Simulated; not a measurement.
Input of a run:

input.yaml

```yaml
crystal:
  lattice:
    - [0.0, 2.7476037344, 5.9011939204]
    - [2.7440008356, 0.0, 5.9011939204]
    - [2.7440008356, 2.7476037344, 0.0]
  atoms:
    - { symbol: As, position: [0.1237645, 0.1237645, 0.8762355] }
    - { symbol: As, position: [0.8762355, 0.8762355, 0.1237645] }
    - { symbol: Fe, position: [0.75, 0.75, 0.75], spin: 3.0 }
    - { symbol: Fe, position: [0.25, 0.25, 0.25], spin: -3.0 }
    - { symbol: Ca, position: [0.5, 0.5, 0.5] }
hamiltonian:
  xc: pbesol
  pseudopotentials: { kind: paw }
magnetization:
  spin_polarized: true
kpoints:
  mp_grid: { grid: [7, 7, 7] }
scf:
  occupations: { method: fermi_dirac, width: 0.05 }
output:
  forces: true
  stress: true
  eigenvalues: true
```

Potentials or basis: built-in PAW.

Command:

```bash
$ dft run input.yaml --threads 2 --pin off --max-ram 5632MiB --backend cpu --events-out ev --progress --plain --runs-dir out
```

Q: Predict the absolute moment.

A: 4.41 μB per cell.

Q: Estimate the net moment.

A: 0.00 μB per cell.

Q: Predict the largest force.

A: 1.885 eV/Å.

Q: Predict the site moments.

A: As -0.00; Fe +1.99, -1.99; Ca +0.00 μB.

Stress tensor (GPa, compression positive):
```
-6.19  0.00  0.00
 0.00 -6.34  0.00
 0.00  0.00 -9.41
```

Caveat: the PAW data sets come from PBE, with cores solved anew for the run's functional, which leaves a small shift of forces and pressure; forces of over 1 eV/Å show positions far from the minimum, so gaps and moduli don't describe the material at rest.

Timing: the PBEsol single point behind this (5 atoms in its input) took 38 s on 2 threads of Intel Xeon Platinum 8375C (Ice Lake), with a peak memory of 0.72 GiB. The host was shared, so the time is rough. The program was a development build.
